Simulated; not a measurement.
**Al2Mo3C, one structure, two calculations**

Cell: a computed structure from the Materials Project (it need not be an observed phase), taken as it stands.

Space group P4_132 (No. 213); a = 6.8536 Å.

| site | Wyckoff | site symmetry | x | y | z |
| --- | --- | --- | --- | --- | --- |
| Al | 8c | .3. | 0.5668 | 0.4332 | 0.9332 |
| Mo | 12d | ..2 | 0.6250 | 0.2984 | 0.5484 |
| C | 4a | .32 | 0.8750 | 0.1250 | 0.6250 |

One atom of each set is listed.

First run. Level of theory: DFT, PBE, plane waves and PAW, scalar-relativistic, 420 eV cutoff, Γ-centred 5×5×5 k-points, Fermi–Dirac smearing 0.05 eV.

| site | V_zz (10²¹ V/m²) | η |
| --- | --- | --- |
| Al | -0.77 | 0.00 |
| Mo | -12.63 | 0.86 |
| C | -0.80 | 0.00 |

Second run. The same atoms and settings, except that the functional is r2SCAN and the cutoff is 500 eV.

Question: What does the second run give?

Answer: 

```tsv
site	V_zz	η	change of V_zz
Al	-0.79	0.00	-0.02
Mo	-12.60	0.89	+0.03
C	-0.85	0.00	-0.05
```

The largest change of V_zz is on C, from -0.80 to -0.85. The whole tensor moves most on Mo, by 0.19 along its most changed direction.

The run finds no gap above 0.1 eV (a metal, or nearly one), so the gradients can move by 10 % or more with the k-mesh. Without spin–orbit coupling (the program notes it for Mo) the gradients can shift by some per cent, and by up to a factor of two, as the program warns.
For the second run: With these PAW files V_zz is typically within 2 to 3 % of all-electron values, but misses above 10 % occur on Al.

Of two timed runs behind this (inputs of 24 atoms), the shorter needed 56 s of wall time and the longer 1.8 min, on one thread of Intel Xeon Platinum 8488C (Sapphire Rapids). Launch command: `dft run input.yaml --threads 1 --pin off --max-ram 2560MiB --backend cpu --events-out ev --progress --plain --runs-dir out`. The hosts were shared with other jobs. The program was a development build.
